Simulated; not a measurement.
**From the elastic tensor of MnN to moduli and sound speeds**

These are results of DFT PBE, scalar-relativistic, plane waves, PAW, not measurements. Cutoff 420 eV, 24×24×24 k-points (Γ-centred), Fermi-Dirac smearing of 0.15 eV. No spin polarisation.

Space group F-43m (No. 216), cubic, a = 4.256 Å. Mn is surrounded by 4 N at 1.84 Å; around N lie 4 Mn at 1.84 Å.

It was relaxed at this level from a Materials Project cell.

Relaxed-ion constants (GPa, on the Cartesian axes of the calculation):
C11 = 308.1, C12 = 243.3, C13 = 243.3, C22 = 308.1, C23 = 243.3, C33 = 308.1, C44 = 23.7, C55 = 23.7, C66 = 23.7 GPa; the others vanish.

Density 5.940 g/cm³; 2 atoms in 19.28 Å³.

With S = C⁻¹: B_V = (C11+C22+C33+2(C12+C13+C23))/9, G_V = (C11+C22+C33−C12−C13−C23+3(C44+C55+C66))/15, 1/B_R = S11+S22+S33+2(S12+S13+S23), 15/G_R = 4(S11+S22+S33−S12−S13−S23)+3(S44+S55+S66); Hill is their mean. Then v_l = √((B+4G/3)/ρ), v_t = √(G/ρ), v_m = [(2/v_t³+1/v_l³)/3]^(−1/3) and Θ = (ħ/k_B)·v_m·(6π²n/V)^(1/3) for n atoms in the volume V; E = 9BG/(3B+G), ν = (3B−2G)/(2(3B+G)) and A^U = 5G_V/G_R + B_V/B_R − 6.

```json
{"Bulk modulus, Voigt / Reuss / Hill": "264.9 / 264.9 / 264.9 GPa", "Shear modulus, Voigt / Reuss / Hill": "27.2 / 26.6 / 26.9 GPa", "Young's modulus": "78 GPa", "Poisson ratio": "0.451", "Pugh ratio B/G": "9.85 (over 1.75, the rule of thumb for ductile)", "Universal anisotropy index": "0.12", "Longitudinal and transverse sound speeds": "7116 and 2128 m/s", "Debye temperature from the mean sound speed": "339 K"}
```

Timing: a run of the PBE elastic-constant calculation behind this (2 atoms in its input) took 12 min of wall time on one thread of Arm Neoverse V2, with a peak memory of 0.82 GiB. The command was `dft run input.yaml --threads 1 --pin off --max-ram 2560MiB --backend cpu --events-out ev --progress --plain --runs-dir out`. The host was shared, so the time is rough. The program was a development build.
